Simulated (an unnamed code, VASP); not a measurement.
# Ta2Cd2O7: VASP beside the unnamed code

Wanted: the spread between two codes on one cell, functional and k mesh. The two relaxations start from unlike cells of this crystal (the structure described is the unnamed code's start), so only their ends are compared.

Calculated with the unnamed code; plane waves, with VASP 6.6.1 beside it; BLYP.

### 1. Set-up

The structure is cubic, space group Fd-3m (No. 227). The conventional cell has a = 10.380 Å, b = 10.380 Å, c = 10.380 Å, α = 90.00°, β = 90.00°, γ = 90.00°. Nearest to Ta lie 6 O at 1.99 Å. Nearest to Cd lie 8 O at 2.25 to 2.58 Å. Nearest to O lie 4 Cd at 2.25 Å. Nearest to O lie 2 Ta at 1.99 Å and 2 Cd at 2.58 Å. Farther neighbours and most contacts between anions are not listed.

### 2. The unnamed code: relaxation of cell and atoms, BLYP

The unnamed code runs on its default PAW (the set named soft_2) files.

The relaxed volume is the usual yardstick between codes: in a stiff, nearly cubic crystal its relative difference is about their pressure difference at one cell divided by the bulk modulus.

File input.yaml:

```yaml
crystal:
  lattice:
    - [0.0, 5.19, 5.19]
    - [5.19, 0.0, 5.19]
    - [5.19, 5.19, 0.0]
  atoms:
    - { symbol: Ta, position: [0.125, 0.125, 0.125] }
    - { symbol: Ta, position: [0.625, 0.125, 0.125] }
    - { symbol: Ta, position: [0.125, 0.125, 0.625] }
    - { symbol: Ta, position: [0.125, 0.625, 0.125] }
    - { symbol: Cd, position: [0.625, 0.625, 0.625] }
    - { symbol: Cd, position: [0.125, 0.625, 0.625] }
    - { symbol: Cd, position: [0.625, 0.625, 0.125] }
    - { symbol: Cd, position: [0.625, 0.125, 0.625] }
    - { symbol: O, position: [0.5, 0.5, 0.5] }
    - { symbol: O, position: [0.75, 0.75, 0.75] }
    - { symbol: O, position: [0.8, 0.2, 0.2] }
    - { symbol: O, position: [0.45, 0.05, 0.45] }
    - { symbol: O, position: [0.2, 0.8, 0.8] }
    - { symbol: O, position: [0.05, 0.45, 0.05] }
    - { symbol: O, position: [0.2, 0.8, 0.2] }
    - { symbol: O, position: [0.45, 0.45, 0.05] }
    - { symbol: O, position: [0.8, 0.2, 0.8] }
    - { symbol: O, position: [0.05, 0.05, 0.45] }
    - { symbol: O, position: [0.45, 0.05, 0.05] }
    - { symbol: O, position: [0.2, 0.2, 0.8] }
    - { symbol: O, position: [0.05, 0.45, 0.45] }
    - { symbol: O, position: [0.8, 0.8, 0.2] }
kpoints:
  mp_grid: { grid: [4, 4, 4] }
hamiltonian:
  xc: blyp
scf:
  occupations: { method: gaussian, width: 0.02 }
output:
  forces: true
  stress: true
  eigenvalues: true
relax:
  adjacent_minimum: "off"
  f_tol: 0.005
  max_steps: 60
  cell: { stress_tol: 0.03 }
```

On the command line:

```sh
$ dft run input.yaml --threads 8 --pin off --max-ram 16384MiB --backend cpu --events-out ev --progress --plain --runs-dir out
```

Numbers of over 12 decimals in the logs are rounded to 6 here.

What it wrote:

```text
Engine: dft, aarch64-unknown-linux-gnu
Pseudopotentials: kind: paw
Pseudopotential: Ta, paw, valence charge 13, recommended cutoff 420 eV (normal), Ta.paw
Pseudopotential: Cd, paw, valence charge 20, recommended cutoff 420 eV (normal), Cd.paw
Pseudopotential: O, paw, valence charge 6, recommended cutoff 420 eV (normal), O.paw
Functional definition: BLYP
  parameter beta = 0.0042
  parameter a = 0.04918
  parameter b = 0.132
  parameter c = 0.2533
  parameter d = 0.349
  exchange = b88_x(beta = beta)
  correlation = lyp_c(a = a, b = b, c = c, d = d)
Crystal: 22 atoms, lattice volume = 279.597 Å³
Basis set: ecut = 420 eV, 5577 PW (Γ), exchange–correlation on 100×100×100 points (8 copies of the dense FFT grid, shifted against one another)
Bands: 130, of which v1, the nominal top of the filled ones, is band 108 counted from 1 (107 counted from 0)
Symmetry: 48 space group operations
Space group: Fd-3m (ITA 227), of the structure as read, at distance tolerance 6.5e-5 Å
k-points: 8 of 64
Non-local potential: Ta, projectors of the file, l = 0: 3, l = 1: 2, l = 2: 2, l = 3: 1
Non-local potential: Cd, projectors of the file, l = 0: 3, l = 1: 2, l = 2: 2, l = 3: 1
Non-local potential: O, projectors of the file, l = 0: 2, l = 1: 2, l = 2: 1
PAW form: soft (Blöchl's): semilocal exchange-correlation on the pseudo side does not see the compensation charge
PAW frozen core: Ta, regenerated for the run's functional, and the local potential with it (the file was generated under x = pbe(κ = 0.804, μ = 0.219515), c = pbe(β = 0.066725))
PAW frozen core: Cd, regenerated for the run's functional, and the local potential with it (the file was generated under x = pbe(κ = 0.804, μ = 0.219515), c = pbe(β = 0.066725))
PAW frozen core: O, regenerated for the run's functional, and the local potential with it (the file was generated under x = pbe(κ = 0.804, μ = 0.219515), c = pbe(β = 0.066725))
PAW one-centre angular grid: Ta, 590 points (default); XC on 64 Gauss nodes
PAW one-centre angular grid: Cd, 590 points (default); XC on 64 Gauss nodes
PAW one-centre angular grid: O, 110 points (default); XC on 64 Gauss nodes
Initial density: superposition of atomic densities (neutral atoms: chi_scale 0, normalization atom), corrected by the library's trained network
Initial wavefunctions: pseudopotential atomic-orbital guess
Functional: x = b88, c = lyp
SCF iter   1: F=—  HF=-80892.609385 eV  |F-HF|=—  |Δ(HF+E_count)|=         —  Δρ=2.13e-2  dr2=1.04e0  ethr=1.77e-3  ⟨swp⟩=6.2  Hψ=3751  notcnv=0  defer=50
preconditioner: auto → Resta (q_TF=auto, 2.613 Å⁻¹)  ε∞=6.5  [insulator: Δε(μ)=2.189 eV  Ē_g=11.692 eV  σ=0.020 eV  W_gap=1.00  n_scr=64 (ndim 8)  ℏωp=27.4 eV  f_vac=0.048  D(μ)=0.00/eV (n_scr^D=0)  ε∞_Penn≈6.5]
SCF iter   2: F=—  HF=-80892.380066 eV  |F-HF|=—  |Δ(HF+E_count)|=   2.29e-1  Δρ=5.05e-3  dr2=5.97e-2  ethr=4.81e-4  ⟨swp⟩=2.0  Hψ=1824  notcnv=0  defer=115
SCF iter   3: F=—  HF=-80892.369750 eV  |F-HF|=—  |Δ(HF+E_count)|=   1.03e-2  Δρ=1.30e-3  dr2=5.02e-3  ethr=2.77e-5  ⟨swp⟩=2.0  Hψ=1498  notcnv=0  defer=115
SCF iter   4: F=—  HF=-80892.369980 eV  |F-HF|=—  |Δ(HF+E_count)|=   2.31e-4  Δρ=7.30e-4  dr2=1.78e-3  ethr=2.32e-6  ⟨swp⟩=2.0  Hψ=1381  notcnv=0  defer=115
SCF iter   5: F=—  HF=-80892.369915 eV  |F-HF|=—  |Δ(HF+E_count)|=   6.53e-5  Δρ=1.58e-4  dr2=1.07e-4  ethr=8.22e-7  ⟨swp⟩=2.0  Hψ=1437  notcnv=0  defer=115
SCF iter   6: F=—  HF=-80892.369892 eV  |F-HF|=—  |Δ(HF+E_count)|=   2.34e-5  Δρ=5.13e-5  dr2=7.30e-6  ethr=4.94e-8  ⟨swp⟩=2.5  Hψ=1493  notcnv=0  defer=115
SCF iter   7: F=—  HF=-80892.369682 eV  |F-HF|=—  |Δ(HF+E_count)|=   2.10e-4  Δρ=1.57e-5  dr2=5.13e-7  ethr=3.38e-9  ⟨swp⟩=2.1  Hψ=1787  notcnv=0  defer=115
SCF iter   8: F=-80892.369682 eV  HF=-80892.369682 eV  |F-HF|=2.31e-8  |Δ(HF+E_count)|=   4.71e-7  Δρ=3.75e-6  dr2=2.77e-8  ethr=4.63e-11  ⟨swp⟩=11.0  Hψ=4640  notcnv=0
SCF 1 converged in 8 iterations: F = -80892.369682 eV  dr2 = 2.77e-8
  greatest PAW one-centre occupation: 1.000 electrons in one spin orbital (limit 2), on the Cd atom at site 7 (counted from 0), in its partial waves of l = 0
relax step   1: F+E_penalty+E_count = -80892.36968216 eV  Δ(F+E_penalty+E_count) = +0.000e0 eV  max|allowed force component| = 8.617e-1 eV/Å  Δτ_max = 0.0000 Å  P = +6.928 GPa  Ω = 279.597 Å³  (8 SCF iters, dr2 threshold 1.00e-7 eV, accepted)
Crystal: 22 atoms, lattice volume = 304.972 Å³
Basis set: ecut = 420 eV, 5961 PW (Γ), exchange–correlation on 100×100×100 points (8 copies of the dense FFT grid, shifted against one another)
Initial density: handed on by an earlier stage of this run
Initial wavefunctions: those handed on with the density
iter 1 solved again at ethr=2.64e-4 eV; its pass at ethr=3.10e-3 eV (dr2=5.69e-1 eV) is discarded
[...]
E_vxc        = -2961.697766  (∫ρ·V_xc dr)
  E_paw        = -52359.455178  (= ΣΔE_a)
  E_vpaw       = -3116.476392  (= ΣTr[D̂ρ^β])
  E_aug_tail   = 0.035304  (compensation charges beyond the density's cutoff)
  E_ewald      = -20674.575213
  E_core_change = 1.299323  (= ΣΔE_core)
  E_smearing   = -0.000000  (= −TS)
  E_closure    = -0.000000  (closes the sum)
  Σ components = -80893.236930   (vs F -80893.236930, Δ=0.00e0)
--- Forces (eV/Å), atoms counted from 1 ---
  atom   1  Ta     0.00000000     0.00000000    -0.00000000
  atom   2  Ta     0.00000000     0.00000000    -0.00000000
  atom   3  Ta     0.00000000    -0.00000000     0.00000000
  atom   4  Ta     0.00000000    -0.00000000     0.00000000
  atom   5  Cd     0.00000000    -0.00000000    -0.00000000
  atom   6  Cd     0.00000000    -0.00000000     0.00000000
  atom   7  Cd     0.00000000    -0.00000000    -0.00000000
  atom   8  Cd     0.00000000    -0.00000000    -0.00000000
  atom   9  O     -0.00000000     0.00000000     0.00000000
  atom  10  O      0.00000000    -0.00000000    -0.00000000
  atom  11  O      0.00000594    -0.00000000    -0.00000000
  atom  12  O     -0.00000000     0.00000594    -0.00000000
  atom  13  O     -0.00000594    -0.00000000    -0.00000000
  atom  14  O      0.00000000    -0.00000594     0.00000000
  atom  15  O     -0.00000000     0.00000594    -0.00000000
  atom  16  O     -0.00000000    -0.00000000     0.00000594
  atom  17  O     -0.00000000    -0.00000594     0.00000000
  atom  18  O     -0.00000000    -0.00000000    -0.00000594
  atom  19  O     -0.00000594     0.00000000     0.00000000
  atom  20  O      0.00000000    -0.00000000     0.00000594
  atom  21  O      0.00000594    -0.00000000    -0.00000000
  atom  22  O      0.00000000     0.00000000    -0.00000594
  max |Σ_I F_I| component: 9.87e-18 eV/Å
--- Stress (GPa, compression-positive) ---
        0.000746       0.000000      -0.000000
       -0.000000       0.000746      -0.000000
       -0.000000       0.000000       0.000746
  P = ⅓ Tr σ = 0.0007 GPa (0.007 kbar)
--- Band table (eV; the first three rows and the last of 8) ---
  k-point 0: bands = [... 104 lower, 8.2614, 8.5409, 8.5409, 8.5409, 10.8347, 12.7049, 12.7049, 13.0221, ... 18 higher]
  k-point 1: bands = [... 104 lower, 8.4923, 8.5221, 8.7180, 8.7180, 11.4416, 12.8845, 12.8845, 13.1322, ... 18 higher]
  k-point 2: bands = [... 104 lower, 8.6151, 8.7987, 8.8583, 8.8583, 12.1800, 12.8100, 12.9614, 12.9614, ... 18 higher]
  k-point 7: bands = [... 104 lower, 8.6477, 8.6477, 8.7919, 8.7919, 12.3970, 12.3970, 12.8254, 12.8254, ... 18 higher]
--- Relaxed structure (6 steps of the walk, 6 accepted, 3 SCFs on fresh bases) ---
  F+E_penalty+E_count = -80893.23692984 eV   max|allowed force component| = 5.940e-6 eV/Å   (the final SCF, on the basis selected at the relaxed cell)
  cell:  # Å, volume = 297.6654 Å³
    - [0, 5.299474, 5.299474]
    - [5.299474, 0, 5.299474]
    - [5.299474, 5.299474, 0]
  atoms:
    - { symbol: Ta, position: [0.125, 0.125, 0.125] }
    - { symbol: Ta, position: [0.625, 0.125, 0.125] }
    - { symbol: Ta, position: [0.125, 0.125, 0.625] }
    - { symbol: Ta, position: [0.125, 0.625, 0.125] }
    - { symbol: Cd, position: [0.625, 0.625, 0.625] }
    - { symbol: Cd, position: [0.125, 0.625, 0.625] }
    - { symbol: Cd, position: [0.625, 0.625, 0.125] }
    - { symbol: Cd, position: [0.625, 0.125, 0.625] }
    - { symbol: O, position: [0.5, 0.5, 0.5] }
    - { symbol: O, position: [0.750000, 0.750000, 0.750000] }
    - { symbol: O, position: [0.809321, 0.190679, 0.190679] }
    - { symbol: O, position: [0.440679, 0.059321, 0.440679] }
    - { symbol: O, position: [0.190679, 0.809321, 0.809321] }
    - { symbol: O, position: [0.059321, 0.440679, 0.059321] }
    - { symbol: O, position: [0.190679, 0.809321, 0.190679] }
    - { symbol: O, position: [0.440679, 0.440679, 0.059321] }
    - { symbol: O, position: [0.809321, 0.190679, 0.809321] }
    - { symbol: O, position: [0.059321, 0.059321, 0.440679] }
    - { symbol: O, position: [0.440679, 0.059321, 0.059321] }
    - { symbol: O, position: [0.190679, 0.190679, 0.809321] }
    - { symbol: O, position: [0.059321, 0.440679, 0.440679] }
    - { symbol: O, position: [0.809321, 0.809321, 0.190679] }
```

Elapsed: 37 s, on 8 threads of Arm Neoverse V2, shared host; peak memory 1.6 GiB.

The column dr2 measures how far the density is from self-consistency, as an energy; F and HF (Harris–Foulkes) agree once it is small.

[end of part 1 of 2]

[Lines on the potential files, build, host, timing and source positions are cut from VASP's logs without a mark.]

[Logs are printed without paths, hosts, clocks, repeated set-up lines and the standing remarks that a program may print on its own settings, such as how far it seeks lower states.]

[Hosts, paths, dates, database ids (printed as entryN), source tags and the programs' standing remarks are cut or masked in the printed files.]

[VASP runs that did not converge can be left out without a line of their own.]
